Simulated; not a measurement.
CrN:

```xyz
2
Lattice="0.0000 2.1999 2.1999 2.1999 0.0000 2.1999 2.1999 2.1999 0.0000" Properties=species:S:1:pos:R:3 pbc="T T T"
Cr    3.2998    3.2998    3.2998
N     0.0000    0.0000    0.0000
```

The cell comes from a database or a generator and needn't be the stable form of this composition.

Base run:

* Program: an electronic-structure code
* Functional: r2SCAN
* Potentials or basis: built-in PAW
* Cutoff: 500 eV
* Density cutoff: 2000 eV
* k mesh: 10 × 10 × 10
* Occupations: fermi-dirac, width 0.05 eV
* Spin: collinear spin, ferromagnetic start
* Starting moments: [3.0, 0.0] μB

Its results: band gap on the k mesh none (metal or under the smearing width); net moment 2.14 μB per cell; site moments Cr +1.82; N -0.11 μB.

Q: After a change of settings the same cell gave: band gap on the k mesh none (metal or under the smearing width); net moment 1.96 μB per cell; site moments Cr +1.75; N -0.14 μB. Which change was it?
A. functional from r2SCAN to PBEsol0; cutoff from 500 eV to 420 eV; density cutoff from 2000 eV to 1680 eV; k mesh from 10 × 10 × 10 to 5 × 5 × 5
B. functional from r2SCAN to LDA; cutoff from 500 eV to 420 eV; density cutoff from 2000 eV to 1680 eV; occupations from fermi-dirac, width 0.05 eV to gaussian, width 0.1 eV
C. functional from r2SCAN to LDA; cutoff from 500 eV to 420 eV; density cutoff from 2000 eV to 1680 eV

A: A.

Caveats: some runs use coarse meshes; the magnetic or orbital state may not be the lowest; a cell with one magnetic atom can't hold antiferromagnetic order, which such compounds often take.

Not every run made on this cell is shown here.

Wall-clock times with 2 atoms in the input: LDA single point, 2.3 s on 2 threads; LDA band structure, 7.2 s on 2 threads; PBEsol0 single point, 18 s on one NVIDIA H100 GPU, with 2 threads; r2SCAN band structure, 20 s on 2 threads. They ran on 2 threads of various AMD EPYC, Arm Neoverse and Intel Xeon processors, plus one NVIDIA H100 GPU for one of the runs. Each time covers all that its run computed. The hosts were shared with other jobs. The program was a development build.
